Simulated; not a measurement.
**MgZn2P2O8: ¹⁷O NMR of the central transition**

Cell: a computed structure from the Materials Project (it need not be an observed phase), taken as it stands.

```cif
data_MgZn2P2O8
_symmetry_space_group_name_H-M 'P2_1/c'
_symmetry_Int_Tables_number 14
_cell_length_a 5.1342
_cell_length_b 8.4071
_cell_length_c 8.8388
_cell_angle_alpha 90.000
_cell_angle_beta 120.061
_cell_angle_gamma 90.000
loop_
_atom_site_label
_atom_site_type_symbol
_atom_site_symmetry_multiplicity
_atom_site_Wyckoff_symbol
_atom_site_fract_x
_atom_site_fract_y
_atom_site_fract_z
Mg Mg 2 a 0.0000 0.0000 0.0000
Zn Zn 4 e 0.0361 0.3617 0.1203
P P 4 e 0.3372 0.6918 0.3009
O11 O 4 e 0.6824 0.6999 0.3799
O15 O 4 e 0.1820 0.8591 0.2428
O19 O 4 e 0.2066 0.5791 0.1384
O23 O 4 e 0.2584 0.6281 0.4362
```

One atom of each set is listed.

Computed with an electronic-structure code: DFT, r2SCAN, plane waves and PAW, scalar-relativistic, 500 eV cutoff, Γ-centred 5×3×3 k-points, Fermi–Dirac smearing 0.02 eV.

¹⁷O has I = 5/2 and Q = -25.58 mb (Pyykkö 2018); at 14.1 T its Larmor frequency is ν₀ = 81.4 MHz. Only the quadrupole interaction is simulated: positions count from each site's isotropic chemical shift, and J coupling is left out, as are shift anisotropy and dipolar coupling, which fast spinning averages.

Problem. Simulate the second-order pattern (fast magic-angle spinning, Gaussian broadening 0.2 kHz) of site O23 (1 P at 1.54 Å, 1 Mg at 2.00 Å, angle 151°; also 2 Zn at 2.37–3.31 Å).

Solution. The calculation gives C_Q = -5.66 MHz and η = 0.22, so ν_Q = 0.850 MHz and the centre of gravity lies at -29.5 ppm (-2.40 kHz).

offset (kHz), height and a bar:
```
   -6.191          0 
   -5.931          4 #
   -5.671          7 ##
   -5.412          8 ##
   -5.152          8 ##
   -4.892          8 ##
   -4.633          9 ###
   -4.373          9 ###
   -4.114         24 #######
   -3.854         49 ###############
   -3.594         74 ######################
   -3.335         83 #########################
   -3.075         63 ###################
   -2.816         56 #################
   -2.556         54 ################
   -2.296         55 ################
   -2.037         57 #################
   -1.777         62 ###################
   -1.518         75 ######################
   -1.258        100 ##############################
   -0.998         77 #######################
   -0.739         61 ##################
   -0.479         21 ######
   -0.220          0
```

At O23 V_zz points along the shorter of its two bonds, to P (within 5°).

At this cell the r2SCAN pressure is -5 GPa, so with r2SCAN the cell would shrink if it were relaxed. The entry's cell may itself be off. The largest force is 0.6 eV/Å, so the atoms aren't at the calculated equilibrium and relaxing them would move these values.

The run took 2.6 min of wall time (2.6 min of CPU time) and 1.6 GiB at its peak, on 1 thread of Arm Neoverse V1 (aarch64; 8 cores open to the job, memory cap 2.5 GiB, no GPU), a shared host with a load of 0.6 a core.
